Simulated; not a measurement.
MoSe2 (R3m) from a database structure, relaxed with r2SCAN+rVV10, was run in a PAW code under altered settings. All numbers are computed, without spin polarisation but where a row says otherwise.

```
Mo Se
1.0
     1.65391    0.95489    6.53140
    -1.65391    0.95489    6.53140
     0.00000   -1.90978    6.53140
Mo Se
1 2
Direct
  0.66680 0.66680 0.66680
  0.41792 0.41792 0.41792
  0.24895 0.24895 0.24895
```

The base run's other keys:
```yaml
kpoints:
  mp_grid: { grid: [4, 4, 4] }
hamiltonian:
  xc: hse06
  pseudopotentials: { paw: { folder: soft_1 } }
scf:
  occupations: { method: fixed }
  n_extra_bands: 4
```

It takes 23 iterations with 1239 plane waves at 420 eV and 13 k points, and leaves a mean stress of -2.12 GPa. The gap over this mesh is 1.655 eV. It ran on 4 threads of Arm Neoverse N1, with other jobs on the host.

Outcomes, with energy and stress as changes against the base:
```
                                    setting    outcome  ΔF (meV/atom)  Δ mean stress (GPa)  gap on the mesh (eV)  iterations  wall time
  PBE hybrid, exx coeff 0.75, omega 0.1 1/Å  converged              –                 -8.9                 3.699          34       38 s
      PBE hybrid, exx coeff 0.4, unscreened  converged              –                 -2.7                 3.042          31       33 s
PBE hybrid, exx coeff 0.4, omega 0.2078 1/Å  converged              –                 -2.6                 1.970          30       33 s
                         basis.ecutwfc: 600  converged           -0.8                  0.0                 1.655          23       48 s
```
A dash marks a value that wasn't obtained or can't be compared. Stress is positive in compression. The base took 27 s.

- PBE hybrid, exx coeff 0.75, omega 0.1 1/Å. That is 75 % exact exchange, screened with ω = 0.1 1/Å, against HSE06's 25 % screened at 0.208 1/Å. The mean stress moves by -8.9 GPa and the gap on the mesh by +2.044 eV (to 3.699). Totals of different functionals aren't comparable. The program warns that on this mesh the truncation of the exchange isn't bounded, so part of the change can be an error of the mesh.
- PBE hybrid, exx coeff 0.4, unscreened. That is 40 % exact exchange, at all ranges, against HSE06's 25 % screened at 0.208 1/Å. The mean stress moves by -2.7 GPa and the gap on the mesh by +1.387 eV (to 3.042). Totals of different functionals aren't comparable.
- PBE hybrid, exx coeff 0.4, omega 0.2078 1/Å. That is 40 % exact exchange, screened with ω = 0.2078 1/Å, against HSE06's 25 % screened at 0.208 1/Å. The mean stress moves by -2.6 GPa and the gap on the mesh by +0.315 eV (to 1.970). Totals of different functionals aren't comparable.

Within 1 meV an atom, 0.1 GPa and 0.005 eV of the base stay: basis.ecutwfc: 600.

Spin-orbit coupling is left out.

The program warns that its thresholds are loose for a hybrid's stress.

The PAW potentials are those of the set soft_1; totals can't be set beside those of other sets.
